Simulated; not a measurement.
# Trial inputs on YN

All trials start from this input:

```yaml
crystal:
  lattice:
    - [0.0, 2.647993, 2.647993]
    - [2.647993, 0.0, 2.647993]
    - [2.647993, 2.647993, 0.0]
  atoms:
    - { symbol: "Y", position: [0.0, 0.0, 0.0] }
    - { symbol: "N", position: [0.75, 0.75, 0.75] }
basis:
  ecutwfc: 420
kpoints:
  mp_grid: { grid: [6, 6, 6] }
hamiltonian:
  xc: pbe
scf:
  occupations: { method: gaussian, width: 0.1 }
output:
  forces: true
  stress: true
  eigenvalues: true
```

Command:

```bash
dft run input.yaml --threads 1 --pin off --max-ram 1331MiB --backend cpu --events-out ev --progress --plain --runs-dir out
```

The run converges in 6 SCF iterations on 16 irreducible k-points: pressure -1.08 GPa, gap on the sampled k-points 2.04 eV.

These settings were drawn at random to show what each does; none of the numbers is a converged property of the crystal. Each trial's input is given as a difference from the reference's; energies are extrapolated to zero smearing where there is one, and pressure is positive in compression. Charged cells sit in a uniform background, and their pressures hang on that convention.

Trial 1:

```diff
 hamiltonian:
-  xc: pbe
+  xc: revpbe
 scf:
-  occupations: { method: gaussian, width: 0.1 }
+  occupations: { method: fermi_dirac }
+  mixing: { beta: 0.21, ndim: 20, globalisation: backtrack }
+  max_iter: 94
```

The run converges in 7 SCF iterations on 16 irreducible k-points: pressure 0.63 GPa, gap on the sampled k-points 2.12 eV.

Trial 2:

```diff
-basis:
-  ecutwfc: 420
+basis: {}
 kpoints:
-  mp_grid: { grid: [6, 6, 6] }
+  mp_grid: { kspacing: 0.59 }
 hamiltonian:
-  xc: pbe
+  xc: blyp
+  pseudopotentials: { kind: nc }
 scf:
+  convergence: { dr2_threshold: "1e-10 eV" }
+magnetization:
+  noncollinear: true
+  spin_orbit: true
```

The program refuses the input:

```text
Error: inconsistent input (magnetization.spin_orbit, hamiltonian.pseudopotentials.kind): true requires a fully-relativistic hamiltonian.pseudopotentials.kind (nc_fr or paw_fr), or kind: all_electron without datasets and paw, which then solves Dirac's equation on LAPW. paw_fr resolves this project's PAW files (source: dft) by j as it reads them
```

Next try, with these keys changed back:

```diff
-magnetization:
-  noncollinear: true
-  spin_orbit: true
```

The run converges in 10 SCF iterations on 8 irreducible k-points: at 1240 eV, the cutoff that these potentials take when none is typed, pressure 2.38 GPa, gap on the sampled k-points 2.25 eV.

Trial 3 (volume scaled):

```diff
 crystal:
   lattice:
-    - [0.0, 2.647993, 2.647993]
-    - [2.647993, 0.0, 2.647993]
-    - [2.647993, 2.647993, 0.0]
+    - [0.0, 2.5651029125, 2.5651029125]
+    - [2.5651029125, 0.0, 2.5651029125]
+    - [2.5651029125, 2.5651029125, 0.0]
```

The run converges in 6 SCF iterations on 16 irreducible k-points: energy 49.1 meV per atom above the reference, pressure 11.31 GPa, gap on the sampled k-points 2.28 eV.

Trial 4 (volume scaled):

```diff
 crystal:
   lattice:
-    - [0.0, 2.647993, 2.647993]
-    - [2.647993, 0.0, 2.647993]
-    - [2.647993, 2.647993, 0.0]
+    - [0.0, 2.8675967072, 2.8675967072]
+    - [2.8675967072, 0.0, 2.8675967072]
+    - [2.8675967072, 2.8675967072, 0.0]
+total_charge: -0.5
 basis:
-  ecutwfc: 420
+  ecutwfc: "46 Ry"
 kpoints:
-  mp_grid: { grid: [6, 6, 6] }
+  mp_grid: { kspacing: 1.2 }
 hamiltonian:
-  xc: pbe
+  xc: blyp
 scf:
-  occupations: { method: gaussian, width: 0.1 }
+  occupations: { method: fermi_dirac, width: 0.0081 }
+  n_extra_bands: 3
 output:
+  dos: {}
+accuracy: medium
```

The run converges in 7 SCF iterations on 3 irreducible k-points: pressure -19.42 GPa (with the neutralising background of the charged cell), no gap.

Trial 5:

```diff
+total_charge: -1
-basis:
-  ecutwfc: 420
+basis: {}
 hamiltonian:
+  pseudopotentials: { kind: nc }
 scf:
-  occupations: { method: gaussian, width: 0.1 }
+  occupations: { method: fermi_dirac, width: "3000 K" }
 output:
-  forces: true
+  forces: false
```

The run converges in 8 SCF iterations on 16 irreducible k-points: at 1240 eV, the cutoff that these potentials take when none is typed, pressure -21.00 GPa (with the neutralising background of the charged cell), no gap.

Trial 6 (one atom moved):

```diff
 crystal:
   atoms:
-    - { symbol: "Y", position: [0.0, 0.0, 0.0] }
+    - { symbol: "Y", position: [0.0094411126, -0.0094411126, 0.0094411126] }
 kpoints:
-  mp_grid: { grid: [6, 6, 6] }
+  mp_grid: { kspacing: 0.48 }
 scf:
-  occupations: { method: gaussian, width: 0.1 }
+  occupations: { method: methfessel_paxton, width: "0.005 Ry" }
```

The run converges in 5 SCF iterations on 27 irreducible k-points: energy 5.59 meV per atom above the reference, pressure -0.94 GPa, largest force 0.387 eV/Å, gap on the sampled k-points 2.21 eV.

Trial 7:

```diff
 kpoints:
-  mp_grid: { grid: [6, 6, 6] }
+  mp_grid: { kspacing: 0.89 }
 hamiltonian:
-  xc: pbe
+  xc: pw92
 scf:
-  occupations: { method: gaussian, width: 0.1 }
+  occupations: { method: fermi_dirac, width: "0.1 eV/atom" }
+  max_iter: 61
+relax:
+  adjacent_minimum: "off"
+  f_tol: 0.006
+  max_steps: 5
+  cell: {}
```

The program refuses the input:

```text
Error: YAML parse error: error: line 16 column 46: unknown unit factor `eV/atom`
```

Next try, with these keys changed back:

```diff
 scf:
-  occupations: { method: fermi_dirac, width: "0.1 eV/atom" }
+  occupations: { method: gaussian, width: 0.1 }
```

The run stops unconverged after 30 SCF iterations:

```text
Error: variable-cell relaxation did not converge after 5 `relax_step` rows, as none of its last 1 fresh-basis SCF(s) at a relaxed cell met both thresholds with a finite energy. The last misses `relax.cell.stress_tol`: largest allowed force component 1.48e-16 eV/Å (`relax.f_tol` 6.00e-3 eV/Å) …
```

Next try, with these keys changed back:

```diff
-relax:
-  adjacent_minimum: "off"
-  f_tol: 0.006
-  max_steps: 5
-  cell: {}
```

The run converges in 6 SCF iterations on 4 irreducible k-points: pressure -6.31 GPa, gap on the sampled k-points 2.42 eV.

Trial 8:

```diff
+total_charge: 0.5
 kpoints:
-  mp_grid: { grid: [6, 6, 6] }
+  mp_grid: { grid: [2, 2, 2], shift: [0, 0, 0.5] }
+  band_path: { path: [[0, 0, 0], [0.5, 0, 0], [0.5, 0.5, 0.5]], npoints: 8 }
 scf:
+  max_iter: 100
```

The run converges in 7 SCF iterations on 2 irreducible k-points: pressure 12.91 GPa (with the neutralising background of the charged cell), largest force 0.682 eV/Å, no gap. It warns that the mesh lowers the symmetry.

Timing: 10 of the runs behind this (inputs of 2 atoms; 1 unconverged or failed) lasted 1 to 5.3 s of wall time each (median 2 s), on one thread (processor not recorded). Among them: PBE single point (5 runs), 1.3 to 5.3 s each; revPBE single point, 2 s; BLYP single point (2 runs), 2 to 4 s each. The times give a sense of scale, and aren't a controlled comparison. The program was a development build.
